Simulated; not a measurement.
A run of the program is set up as follows.

File input.yaml:

```yaml
crystal:
  lattice:
    - [3.412, 0.0, 0.0]
    - [-1.706, 2.9548786777, 0.0]
    - [0.0, 0.0, 5.695]
  atoms:
    - { symbol: Ti, position: [0.0, 0.0, 0.0] }
    - { symbol: S, position: [0.6666666667, 0.3333333333, 0.75] }
    - { symbol: S, position: [0.3333333333, 0.6666666667, 0.25] }
hamiltonian:
  xc: pbe
  pseudopotentials: { kind: paw }
kpoints:
  mp_grid: { grid: [9, 9, 5] }
scf:
  occupations: { method: gaussian, width: 0.012 }
output:
  forces: true
  stress: true
  eigenvalues: true
```

Potentials or basis: built-in PAW.

The run is started by

```console
$ dft run input.yaml --threads 2 --pin off --max-ram 5632MiB --backend cpu --events-out ev --progress --plain --runs-dir out
```

Question: Estimate the pressure.

Answer: 0.4 GPa.

Question: Predict the largest force.

Answer: 0.129 eV/Å.

Question: Predict the band gap on the k mesh.

Answer: None (metal or under the smearing width).

Forces in eV/Å, atoms in the order of the input:
```
Ti   0.000  0.000  0.000
S    0.000  0.000  0.129
S    0.000  0.000 -0.129
```

Timing: the PBE single point behind this (3 atoms in its input) took 0.46 s of wall time on 2 threads of AMD EPYC 9R45 (Zen 5), with a peak memory of 0.41 GiB. The host was shared with other jobs. The program was a development build.
